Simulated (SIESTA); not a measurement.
The system is YAs.

```
Y As
1.0
     0.00000    2.90500    2.90500
     2.90500    0.00000    2.90500
     2.90500    2.90500    0.00000
Y As
1 1
Direct
  0.50000 0.50000 0.50000
  0.00000 0.00000 0.00000
```

- Program: SIESTA 5.4.2
- Task: single point
- Functional: PBE
- Potentials or basis: PseudoDojo 0.4 standard (PBE files)
- Basis: DZP (energy shift 0.002 Ry; radii capped at 9.5 bohr)
- Grid cutoff: 800 Ry
- Energy shift: 0.002 Ry
- k mesh: 8 × 8 × 8
- Occupations: fermi-dirac, width 0.05 eV
- Spin: no spin polarisation

On this cell: pressure 1.1 GPa; largest force zero by symmetry; band gap on the k mesh none (metal or under the smearing width).

The same run follows on a disturbed copy (atoms moved at random, drawn with an rms of 0.05 Å):

```
Y As
1.0
     0.00000    2.90500    2.90500
     2.90500    0.00000    2.90500
     2.90500    2.90500    0.00000
Y As
1 1
Direct
  0.50473 0.50111 0.50396
  0.00896 0.00223 0.99823
```

Q: What changes?

A: The energy (extrapolated to zero smearing) moves by +0.6 meV/atom; pressure 1.0 GPa; largest force 0.118 eV/Å; band gap on the k mesh none (metal or under the smearing width).

Forces in eV/Å, atoms in the order of the input:
```
Y   -0.075 -0.025  0.088
As   0.076  0.024 -0.087
```

Caveats: semicore shells carry a single zeta, which can move pressures by several GPa and volumes by a few percent; the basis of atomic orbitals isn't converged, which shifts pressures, moduli and gaps.

Run times: of two timed runs behind this (PBE single point; inputs of 2 atoms), the shorter needed 61 s of wall time and the longer 62 s, on one thread of Arm Neoverse V2. Launch command: `siesta < YAs.fdf > YAs.out 2>&1`. The hosts were shared with other jobs, which can slow a run.
